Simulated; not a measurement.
AlGaN₂: do the settings matter for the field gradients?

Cell: a computed structure from the Materials Project (it need not be an observed phase), atoms as given.

```cif
data_structure
_symmetry_space_group_name_H-M 'P 1'
_symmetry_Int_Tables_number 1
_cell_length_a 3.1409
_cell_length_b 3.1409
_cell_length_c 4.4238
_cell_angle_alpha 90.000
_cell_angle_beta 90.000
_cell_angle_gamma 90.000
_cell_volume 43.64
loop_
_atom_site_label
_atom_site_type_symbol
_atom_site_fract_x
_atom_site_fract_y
_atom_site_fract_z
_atom_site_occupancy
Al1 Al 0.50000 0.50000 0.50000 1
Ga2 Ga 0.00000 0.00000 0.00000 1
N3 N 0.50000 0.00000 0.73826 1
N4 N 0.00000 0.50000 0.26174 1
```

Atoms are numbered from 1 in the order listed; like atoms form one site, named after its first atom.

Reference run. Computed with an electronic-structure code: DFT, PBE, plane waves and PAW (field gradients read without the response of the frozen cores, which leaves them typically 4 to 6 % off), scalar-relativistic, 420 eV cutoff, Γ-centred 9×9×6 k-points, Fermi–Dirac smearing 0.02 eV.

(1) The input is changed as follows: `scf.occupations.method`: fermi_dirac → methfessel_paxton; `scf.occupations.width`: 0.02 → 0.05; `scf.eigensolver.kind`: not typed → davidson. What happens to V_zz (10²¹ V/m²) and η?

Results:

(1) 

```json
{"site": "Al", "atom": "1", "V_zz reference": "0.44", "η reference": "0.00", "V_zz changed": "0.44", "η changed": "0.00"}
{"site": "Ga", "atom": "2", "V_zz reference": "-0.96", "η reference": "0.00", "V_zz changed": "-0.96", "η changed": "0.00"}
{"site": "N", "atom": "3", "V_zz reference": "-1.85", "η reference": "0.79", "V_zz changed": "-1.85", "η changed": "0.79"}
```

All printed values agree. The gap of 2.8 eV is far wider than the smearing, so the levels stay full or empty whatever the smearing's form; with a small gap this would fail. SCF iterations: 6 and 6.

On the reference run: At this cell the PBE pressure is 5 GPa, so with PBE the cell would grow if it were relaxed. The entry's cell may itself be off.

Of two timed runs behind this (inputs of 4 atoms), the shorter took 5.5 s of wall time and the longer 7 s, on one thread of Intel Xeon Platinum 8259CL (Skylake/Cascade Lake). Launch command: `dft run input.yaml --threads 1 --pin off --max-ram 3072MiB --backend cpu --events-out ev --progress --plain --runs-dir out`. The hosts were shared with other jobs. The program was a development build.
